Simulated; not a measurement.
# NbRu: straining the crystal, a stretch of c alone

An exercise on one series of results from a longer session: the logs are not shown, and one member is left open.

Method: DFT r2SCAN, scalar-relativistic, plane waves, PAW.

2 further runs of the same task are left out: 2 set aside as unsound or not needed.

## The starting structure

Symmetry: Pm-3m, No. 221, cubic system. The conventional cell has a = 3.159 Å, b = 3.159 Å, c = 3.159 Å, α = 90.00°, β = 90.00°, γ = 90.00°. Around Nb (site symmetry m-3m) lie 8 Ru at 2.74 Å. Around Ru (site symmetry m-3m) lie 8 Nb at 2.74 Å.

As a file:

```xyz
2
Lattice="3.1587 0.0000 0.0000 0.0000 3.1587 0.0000 0.0000 0.0000 3.1587" Properties=species:S:1:pos:R:3 pbc="T T T"
Nb    0.0000    0.0000    0.0000
Ru    1.5793    1.5793    1.5793
```

This cell was relaxed beforehand with the same method: volume 15.76 Å³/atom, gap on the mesh none (metal).

The unstrained cell comes from an earlier run at this level (2 atoms, E(σ→0) -10454.7384 eV, gap none (metal)).

Set-up of the first run:

Contents of input.yaml:

```yaml
crystal:
  lattice:
    - [3.1586831065, 0.0, 0.0]
    - [0.0, 3.1586831065, 0.0]
    - [0.0, 0.0, 3.0955094444]
  atoms:
    - { symbol: Nb, position: [0.0, 0.0, 0.0] }
    - { symbol: Ru, position: [0.5, 0.5, 0.5] }
basis:
  ecutwfc: 500
kpoints:
  mp_grid: { grid: [16, 16, 16] }
hamiltonian:
  xc: r2scan
scf:
  occupations: { method: gaussian, width: 0.1 }
output:
  forces: true
  stress: true
  eigenvalues: true
```

Run with:

```sh
$ dft run input.yaml --threads 1 --pin off --max-ram 2560MiB --backend cpu --events-out ev --progress --plain --runs-dir out
```

Steps of the session up to this table: At -2.0 %; Strain +2.0 %; At -4.0 %; Strain +4.0 %; At -6.0 %; At +6.0 %.

One of the session's tables, all rows but one given; the rest of the session is left out.

Lengths are those of the vectors of the cell that was run; stresses in GPa:

| strain (%) | ΔE (meV/atom) | c (Å) |
| --- | --- | --- |
| -6.0 | 41.8 | 2.969 |
| -4.0 | 15.7 | 3.032 |
| -2.0 | 3.0 | 3.096 |
| +0.0 | 0.0 | 3.159 |
| +2.0 | 1.5 | 3.222 |
| +4.0 | ? | ? |
| +6.0 | 20.6 | 3.348 |

Estimate the missing values for strain (%) = +4.0.

Worked estimate for «ΔE (meV/atom)». A straight line through the neighbours (2.0, 1.5) and (6.0, 20.6) gives 1.5 + (20.6 − 1.5) × (4.0 − 2.0) / (6.0 − 2.0) = 11.1; a parabola fitted to 3 rows on both sides gives 8.4.

The run gave: ΔE (meV/atom): 8.0; c (Å): 3.285. In «ΔE (meV/atom)» the line misses by +3.1 and the parabola by +0.4.

ΔE is over the unstrained cell. Stress in GPa, positive in compression, on the Cartesian axes of the input. 

Wall-clock times with 2 atoms in the input: r2SCAN single point (6 runs), 8.5 to 30 s each on one thread of Arm Neoverse V2; r2SCAN cell relaxation, 50 s on one thread of Arm Neoverse V1. The times give a sense of scale, and aren't a controlled comparison. The hosts were shared, so the times are rough. The program was a development build.
